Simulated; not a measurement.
## Two-dimensional strain map in BaF₂

Theory: DFT PBE, scalar-relativistic, plane waves, PAW. Cutoff 420 eV, Γ-centred 6×6×6 k-points, Gaussian smearing of 0.05 eV. No spin polarisation. Energies are free energies at this smearing, counted from the undisturbed cell; pressure is positive in compression.

Zero of the scan (as given, not relaxed at this level; it stands at 1.3 GPa):

```xyz
3
Lattice="0.0000 3.1000 3.1000 3.1000 0.0000 3.1000 3.1000 3.1000 0.0000" Properties=species:S:1:pos:R:3 pbc="T T T"
Ba    0.0000    0.0000    0.0000
F     1.5500    1.5500    1.5500
F     4.6501    4.6501    4.6501
```

The cell is strained by p along both x and y and by q along z, fractional coordinates fixed. Points are written (p, q).

p was sampled at -0.050, -0.025, 0.000, 0.025, 0.050 and q at -0.050, -0.025, 0.000, 0.025, 0.050.

**Question.** Where on the computed points is the energy highest, and how high?

**Answer.** At (-0.050, -0.050): 123.4 meV/atom.

**Question.** Away from (0, 0), which computed point is lowest?

**Answer.** (0.000, 0.025): -0.4 meV/atom.

The map, in meV/atom:

| p \ q | -0.050 | -0.025 | 0.000 | 0.025 | 0.050 |
| --- | --- | --- | --- | --- | --- |
| -0.050 | 123.4 | 88.1 | 62.8 | 46.7 | 39.3 |
| -0.025 | 58.7 | 34.5 | 19.0 | 11.7 | 11.9 |
| 0.000 | 23.1 | 7.7 | 0.0 | -0.4 | 5.9 |
| 0.025 | 12.0 | 3.5 | 2.0 | 7.0 | 17.9 |
| 0.050 | 21.6 | 18.5 | 21.7 | 30.8 | 45.2 |

Time and hardware: 25 of the runs behind this (PBE single point; inputs of 3 atoms) needed 1.2 to 2.6 s of wall time each (median 1.9 s), on one thread of Arm Neoverse V1 or Intel Xeon Platinum 8259CL (Skylake/Cascade Lake). Launch command: `dft run input.yaml --threads 1 --pin off --max-ram 2560MiB --backend cpu --events-out ev --progress --plain --runs-dir out`. The hosts were shared, and the program was a development build.
